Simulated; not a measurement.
Input and command of a calculation (plane waves; scalar-relativistic PAW potentials unless the input names others):

```yaml
crystal:
  lattice:
    - [3.896075141, 3.896075141, 0.0]
    - [3.896075141, -3.896075141, 0.0]
    - [-3.896075141, 0.0, -5.5019999322]
  atoms:
    - { symbol: Al, position: [0.25, 0.75, 0.5], spin: 2.0 }
    - { symbol: Al, position: [0.75, 0.25, 0.5] }
    - { symbol: Ga, position: [0.0, 0.0, 1.0] }
    - { symbol: Ga, position: [0.5, 0.5, 1.0] }
    - { symbol: P, position: [0.6244217219, 0.1244217219, 0.7488434438] }
    - { symbol: P, position: [0.1244217219, 0.6244217219, 0.7488434438] }
    - { symbol: P, position: [0.8755782781, 0.8755782781, 0.2511565562] }
    - { symbol: P, position: [0.3755782781, 0.3755782781, 0.2511565562] }
basis:
  ecutwfc: 420
kpoints:
  mp_grid: { grid: [6, 6, 6] }
hamiltonian:
  xc: pbe
scf:
  occupations: { method: gaussian, width: 0.05 }
  max_iter: 50
output:
  forces: true
  eigenvalues: true
  stress: true
```

```bash
dft run input.yaml --threads 2 --pin off --max-ram 5120MiB --backend cpu --events-out ev --progress --plain --runs-dir out
```

Problem. What will the program do with this input?

Solution. The program refuses it, because of a moment without spin polarisation (crystal.atoms[0].spin: not typed → 2.0). Without that key it is accepted.

Abridged log:
```
Error: inconsistent input (magnetization.spin_polarized): false but per-atom `spin:`, `per_species`, `initial_magnetization`, `magnetic_field`, or `spin_locking` is set
```